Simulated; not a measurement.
**K2CO3: field gradients against cell size**

Reference cell: an entry of the Crystallography Open Database (COD), its atoms then relaxed with PBE in this cell.

Space group C2/c (No. 15); a = 5.6750, b = 9.9200, c = 7.0180 Å, β = 96.80°.

| site | Wyckoff | site symmetry | x | y | z |
| --- | --- | --- | --- | --- | --- |
| K1 | 4e | 2 | 0.5000 | 0.8346 | 0.7500 |
| K3 | 4a | -1 | 0.0000 | 0.0000 | 0.0000 |
| C | 4e | 2 | 0.5000 | 0.8329 | 0.2500 |
| O7 | 4e | 2 | 0.5000 | 0.7019 | 0.2500 |
| O9 | 8f | 1 | 0.6830 | 0.8982 | 0.2027 |

One atom of each set is listed; the run and its k-mesh use a cell of 12 atoms with edges of 5.71, 5.71, 7.02 Å.

Method: Kohn–Sham DFT, PBE, plane waves and PAW, scalar-relativistic, 420 eV cutoff, Γ-centred 5×5×3 k-points, Fermi–Dirac smearing 0.02 eV.

The cell is scaled uniformly, and the ions keep their fractional positions. The k-mesh differs between the runs (5×5×3 at 1.00, 4×4×3 at 1.03, 4×4×3 at 1.04), which moves gradients too.

```csv
V/V₀,K1 V_zz (η),K3 V_zz (η),C V_zz (η),O7 V_zz (η),O9 V_zz (η)
1.00,3.57 (0.08),1.45 (0.56),2.63 (0.00),-11.88 (0.96),-11.83 (0.97)
1.03,3.39 (0.08),1.33 (0.55),2.57 (0.00),12.04 (0.99),12.06 (0.99)
1.04,?,?,?,?,?
```

Question: Fill in the row for V/V₀ = 1.04 (V_zz in 10²¹ V/m²).

Answer: K1: 3.33 (0.08), K3: 1.29 (0.54), C: 2.55 (0.00), O7: 12.17 (0.98), O9: 12.18 (0.98). Logarithmic slopes d ln|V_zz|/d ln V over the series, for the sites that change steadily: K1 -1.8, K3 -2.9, C -0.7. Point charges on a uniformly scaled lattice would give −1; charge that moves in the bonds makes the difference.

The atoms aren't relaxed in the scaled cells (forces up to 0.91 eV/Å): every bond scales with the cell, where a real crystal would keep its stiff bonds nearly fixed.

On some sites the largest principal value moves to another axis along the series, and the sign of V_zz can flip with it.

Time and hardware: 3 timed runs behind this (inputs of 12 atoms) needed 16 to 93 s of wall time each, on one thread of Arm Neoverse V1. Launch command: `dft run input.yaml --threads 1 --pin off --max-ram 3072MiB --backend cpu --events-out ev --progress --plain --runs-dir out`. The hosts were shared, so the times are rough. The program was a development build.
